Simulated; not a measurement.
Li2BeF4: gradients before and after relaxing the atoms

Start: an entry of the Crystallography Open Database (COD), taken as it stands.

Space group R-3:H (No. 148); a = 13.2900, c = 8.9100 Å, γ = 120.00°.

| site | Wyckoff | site symmetry | x | y | z |
| --- | --- | --- | --- | --- | --- |
| Li1 | 18f | 1 | 0.9785 | 0.7846 | 0.5816 |
| Li7 | 18f | 1 | 0.3170 | 0.4593 | 0.5818 |
| Be | 18f | 1 | 0.9845 | 0.7883 | 0.2493 |
| F19 | 18f | 1 | 0.6608 | 0.0102 | 0.5819 |
| F25 | 18f | 1 | 0.1106 | 0.8942 | 0.2519 |
| F31 | 18f | 1 | 0.5917 | 0.1299 | 0.4374 |
| F37 | 18f | 1 | 0.9181 | 0.7908 | 0.3923 |

One atom of each set is listed; the run and its k-mesh use a cell of 42 atoms with edges of 8.23, 8.23, 8.23 Å.

Computed with an electronic-structure code: DFT, PBE, plane waves and PAW, scalar-relativistic, 420 eV cutoff, Γ-centred 3×3×3 k-points, Fermi–Dirac smearing 0.02 eV.

The largest force at the start is 0.22 eV/Å. Relaxing the ions at fixed cell moves them by 0.013 Å at most (atom 40, F) and 0.009 Å rms.

```tsv
site	moved (Å)	first shell before	first shell after	V_zz before (10²¹ V/m²)	η before
Li1	0.005	4 F at 1.85–1.90 Å	4 F at 1.85–1.89 Å	-0.052	0.97
Li7	0.004	4 F at 1.85–1.87 Å	4 F at 1.85–1.86 Å	-0.031	0.69
Be	0.006	4 F at 1.55–1.56 Å	4 F at 1.56–1.57 Å	0.043	0.90
F19	0.007	1 Be at 1.55 Å, 2 Li at 1.85–1.86 Å	1 Be at 1.56 Å, 2 Li at 1.85–1.86 Å	6.27	0.53
F25	0.013	1 Be at 1.56 Å, 2 Li at 1.85–1.87 Å	1 Be at 1.57 Å, 2 Li at 1.85–1.86 Å	5.81	0.59
F31	0.012	1 Be at 1.55 Å, 2 Li at 1.86–1.87 Å	1 Be at 1.56 Å, 2 Li at 1.85–1.86 Å	6.05	0.52
F37	0.013	1 Be at 1.56 Å, 2 Li at 1.89–1.90 Å	1 Be at 1.57 Å, 2 Li at 1.88–1.89 Å	6.14	0.53
```

Q: How do the gradients change?

A: 

```
site  V_zz after  η after  change of V_zz
 Li1       0.051     0.97               –
 Li7      -0.030     0.77            0.00
  Be       0.039     0.96            0.00
 F19        6.39     0.52           +0.12
 F25        5.89     0.59           +0.08
 F31        6.16     0.51           +0.11
 F37        6.24     0.52           +0.10
```

The largest change of V_zz along a kept axis is on F19, from 6.27 to 6.39. In per cent, |V_zz| changes by +1 to +2 on F (all sites that start above 0.5). On Li1 the largest principal value lies along another axis in the second run, so the two V_zz can't be compared directly.

With these PAW files V_zz is typically within 2 to 3 % of all-electron values, but misses above 10 % occur on Li.

Cost: of two timed runs behind this (inputs of 42 atoms), the shorter needed 50 s of wall time and the longer 92 s, on one thread of Arm Neoverse V2. Launch command: `dft run input.yaml --threads 1 --pin off --max-ram 3072MiB --backend cpu --events-out ev --progress --plain --runs-dir out`. The hosts were shared with other jobs. The program was a development build.
